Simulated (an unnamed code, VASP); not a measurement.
# One calculation of BP, two programs

```
B P
1.0
     3.19974    5.54212    5.30562
    -6.39949    0.00000    5.30562
     3.19974   -5.54212    5.30562
B P
24 24
Cartesian
  0.0000 -1.8474 7.9604
  -3.1997 3.6947 7.9604
  -1.5999 0.9237 7.9604
  3.1997 -1.8474 7.9604
  1.5999 0.9237 2.6548
  1.5999 0.9237 7.9604
  -1.5999 -4.6184 7.9604
  0.0000 3.6947 7.9604
  -3.1997 -1.8474 7.9604
  4.7996 0.9237 7.9604
  -1.5999 0.9237 2.6548
  0.0000 -1.8474 2.6548
  -1.5999 -0.9237 5.3076
  -1.5999 -0.9237 10.6132
  -3.1997 1.8474 5.3076
  1.5999 -0.9237 5.3076
  3.1997 -3.6947 5.3076
  0.0000 1.8474 5.3076
  0.0000 1.8474 10.6132
  1.5999 -0.9237 10.6132
  -4.7996 -0.9237 5.3076
  3.1997 1.8474 5.3076
  0.0000 -3.6947 5.3076
  1.5999 4.6184 5.3076
  0.0000 -1.8474 9.9460
  -3.1997 3.6947 9.9460
  -1.5999 0.9237 9.9460
  3.1997 -1.8474 9.9460
  1.5999 0.9237 4.6404
  1.5999 0.9237 9.9460
  -1.5999 -4.6184 9.9460
  0.0000 3.6947 9.9460
  -3.1997 -1.8474 9.9460
  4.7996 0.9237 9.9460
  -1.5999 0.9237 4.6404
  0.0000 -1.8474 4.6404
  -1.5999 -0.9237 7.2932
  -1.5999 -0.9237 12.5988
  -3.1997 1.8474 7.2932
  1.5999 -0.9237 7.2932
  3.1997 -3.6947 7.2932
  0.0000 1.8474 7.2932
  0.0000 1.8474 12.5988
  1.5999 -0.9237 12.5988
  -4.7996 -0.9237 7.2932
  3.1997 1.8474 7.2932
  0.0000 -3.6947 7.2932
  1.5999 4.6184 7.2932
```

Alike in both runs: task single point; functional PBE; k mesh 1 × 1 × 1; occupations gaussian, width 0.01 eV; no spin polarisation.

|  | VASP | unnamed code |
| --- | --- | --- |
| version | VASP 6.6.1 | unnamed code |
| potentials or method | VASP PAW PBE potentials, release 64 (B, P) | scalar-relativistic, plane waves, PAW |
| plane-wave cutoff (eV) | 520 | 420 |
| valence electrons in the cell | 192 | 192 |

|  | VASP | unnamed code | unnamed code less VASP |
| --- | --- | --- | --- |
| gap on the k mesh at the Fermi level (eV) | 1.19 | 1.20 | +0.004 |
| least direct gap on the mesh (eV) | 1.19 | 1.20 | +0.004 |
| pressure (GPa) | -1.6 | -1.3 | +0.24 |
| largest component of the traceless stress (GPa) | 4.44 | 4.45 | +0.007 |
| rms of the force components (eV/Å) | 0.024 | 0.024 | -0.0001 |

Caveats: the k mesh is coarse (spacing up to 0.76 Å⁻¹), so the values aren't converged; an odd mesh through Γ misses points on the zone boundary, where band edges often lie.
